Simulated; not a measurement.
## LuHg: one input, then a changed one

The cell is COD entry 1523433, as deposited and not checked against the literature; nothing was relaxed. The listed cell was then made from it by scaling, straining or moving an atom.

First run: DFT, PBE, all-electron PAW with datasets made for the crystal, scalar-relativistic.

Command: `dft run input.yaml --threads 1 --pin off --max-ram 2048MiB --backend cpu --events-out ev --progress --plain --runs-dir out` The run took 16 s on 1 thread of AMD EPYC 9R45 96-Core Processor (Zen 5), on a shared host, peak memory 0.93 GiB.

```yaml
crystal:
  lattice:
    - [3.607, 0.0, 0.0]
    - [0.0, 3.607, 0.0]
    - [0.0, 0.0, 3.607]
  atoms:
    - { symbol: Lu, position: [0.5, 0.5, 0.5] }
    - { symbol: Hg, position: [0.0080033269, 0.0080033269, 0.0080033269] }
kpoints:
  mp_grid: { grid: [10, 10, 10] }
scf:
  occupations: { method: fermi_dirac, width: 0.05 }
hamiltonian:
  xc: pbe
  pseudopotentials: { kind: all_electron, datasets: crystal }
output:
  forces: true
  stress: true
  eigenvalues: true
  efg: { contact_densities: true }
```

Result: converged; pressure 3.10 GPa; largest force 0.133 eV/Å; 10 SCF iterations.

Spin–orbit coupling is left out, though it moves levels of the heavy atoms by tenths of an eV or more.

The input is then changed:

```diff
@@ -8,5 +8,5 @@
     - { symbol: Hg, position: [0.0080033269, 0.0080033269, 0.0080033269] }
 kpoints:
-  mp_grid: { grid: [10, 10, 10] }
+  mp_grid: { grid: [15, 15, 15] }
 scf:
   occupations: { method: fermi_dirac, width: 0.05 }
```

Q: What does the second run give?

A: It converged; energy at zero smearing -1.3 meV/atom from the first run; pressure 3.08 GPa; largest force 0.136 eV/Å; 10 SCF iterations.
